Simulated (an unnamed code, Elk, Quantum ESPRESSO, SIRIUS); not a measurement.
# Fitting the PBEsol energy curve of Sb

```
Sb
1.0
     0.00000    2.37124    2.37124
     2.37124    0.00000    2.37124
     2.37124    2.37124    0.00000
Sb
1
Direct
  0.00000 0.00000 0.00000
```

This isn't the form of Sb at room conditions, which is rhombohedral.

The cell was scaled at fixed shape and fractions and run with SIRIUS, PseudoDojo 0.4.1 PBEsol standard (scalar relativistic), cutoff 1102 eV; PBEsol, k mesh 10 × 10 × 10 on the cell of 1 atom, fermi-dirac occupations of 0.05 eV, no spin polarisation, no spin-orbit coupling. Energies are those that the program minimises, any entropy of the smearing included. For a metal such a mesh isn't converged to the digits shown.

```csv
V (Å³/atom),energy over the lowest row (meV/atom)
25.0660,10.25
25.5994,2.69
26.1327,0.00
26.6660,1.64
27.1993,7.26
27.7326,?
28.2660,29.31
```

Problem. Fit the third-order Birch-Murnaghan form, give V0, B0 and B′, and predict the energy left open.

Solution. With y = (V0/V)^(2/3), E = E0 + (9 V0 B0/16) [(y - 1)³ B′ + (y - 1)² (6 - 4y)]. Least squares through the rows shown give V0 = 26.1918 Å³/atom, E0 = -0.05 meV, B0 = 63.96 GPa (1 eV/Å³ = 160.218 GPa) and B′ = 3.32, with a largest miss of 0.02 meV. At V = 27.7326 the form with these constants gives 16.60 meV; the run gave 16.59 meV an atom. Other set-ups at this level, from all their volumes (Å³/atom, GPa): Elk, all-electron APW+lo, large basis: V0 26.153, B0 63.7; the unnamed code, all-electron LAPW, scalar-relativistic: V0 26.150, B0 63.45; Quantum ESPRESSO, GBRV 1.5 PBEsol: V0 26.210, B0 63.75.

Wall-clock times: PBEsol equation of state in the unnamed code, 20 s on one thread, on Arm Neoverse V2 or Intel Xeon 6975P-C (Granite Rapids). The hosts were shared, so the times are rough. The unnamed code was a development build. The version of Quantum ESPRESSO was 7.5.
